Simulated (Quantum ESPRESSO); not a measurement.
Crystal: AgI.

```
I Ag
1.0
     0.00000    3.08450    3.08450
     3.08450    0.00000    3.08450
     3.08450    3.08450    0.00000
I Ag
1 1
Direct
  0.50000 0.50000 0.50000
  0.00000 0.00000 0.00000
```

Measurements of this composition are mostly on another form, of space group No. 229.

* Program: Quantum ESPRESSO 7.5
* Task: single point
* Functional: PBE
* Potentials or basis: SSSP 1.3 efficiency PBE
* Cutoff: 816 eV
* Density cutoff: 5987 eV
* k mesh: 8 × 8 × 8
* Occupations: fermi-dirac, width 0.05 eV
* Spin: no spin polarisation

On this cell: pressure -0.1 GPa; largest force zero by symmetry; band gap on the k mesh 0.74 eV, indirect (least direct gap 2.27 eV).

The same run follows on a disturbed copy (atoms moved at random, drawn with an rms of 0.05 Å):

```
I Ag
1.0
     0.00000    3.08450    3.08450
     3.08450    0.00000    3.08450
     3.08450    3.08450    0.00000
I Ag
1 1
Direct
  0.49025 0.50137 0.50431
  0.01585 0.99614 0.99429
```

What does the disturbed cell give?

The energy moves by +1.1 meV/atom; pressure -0.1 GPa; largest force 0.049 eV/Å; band gap on the k mesh 0.74 eV, indirect (least direct gap 2.25 eV).

Forces in eV/Å, atoms in the order of the input:
```
I   -0.025  0.026  0.034
Ag   0.025 -0.026 -0.034
```

Caveats: spin-orbit coupling is left out, which moves the levels of the heavy elements.

A k mesh can miss the band edges.

Of two timed runs behind this (PBE single point; inputs of 2 atoms), the shorter needed 38 s of wall time and the longer 4.3 min, on one thread of Intel Xeon Platinum 8488C (Sapphire Rapids). Launch command of the longer: `OMP_NUM_THREADS=1 pw.x -in pw.in > pw.out`. The hosts were shared with other jobs, which can slow a run.
